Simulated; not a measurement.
MnSe:

```
Se Mn
1.0
     0.00000    2.73429    2.73429
     2.73429    0.00000    2.73429
     2.73429    2.73429    0.00000
Se Mn
1 1
Cartesian
  2.7343 2.7343 2.7343
  0.0000 0.0000 0.0000
```

The cell is a database's computed one.

Base run:

- Program: an electronic-structure code
- Functional: rPW86-PBE
- Potentials or basis: built-in PAW
- Cutoff: 420 eV (not typed: the program's choice for these potentials)
- k mesh: 8 × 8 × 8
- Occupations: fermi-dirac, width 0.05 eV
- Spin: collinear spin, ferromagnetic start
- Starting moments: [0.0, 4.0] μB

Its results: band gap on the k mesh none (metal or under the smearing width); pressure 1.1 GPa; net moment 4.67 μB per cell; site moments Se +0.11; Mn +4.24 μB.

Task: The run is repeated on the same cell with these changes: functional from rPW86-PBE to PBE; potentials or basis from built-in PAW to built-in PAW large core; valence electrons from 31 to 21. What comes out?

Result: Band gap on the k mesh none (metal or under the smearing width); pressure -2.5 GPa; net moment 4.71 μB per cell; site moments Se +0.10; Mn +4.28 μB.

Caveats: a cell with one magnetic atom can't hold antiferromagnetic order, which such compounds often take; semilocal functionals often make such compounds metallic where correlation or magnetic order opens a gap, which also shifts bond lengths; the PAW data sets come from PBE, with cores solved anew for the run's functional, which leaves a small shift of forces and pressure (some runs); this set keeps more shells in the core, which shifts pressures and gaps (some runs).

Wall time of the runs with 2 atoms in the input: PBE band structure, 3 s; rPW86-PBE band structure, 4.8 s. They ran on 2 threads of AMD EPYC 7B13 (Zen 3). Launch command: `dft run input.yaml --threads 2 --pin off --max-ram 5120MiB --backend cpu --events-out ev --progress --plain --runs-dir out`. Each time covers all that its run computed. The hosts were shared, so the times are rough. The program was a development build.
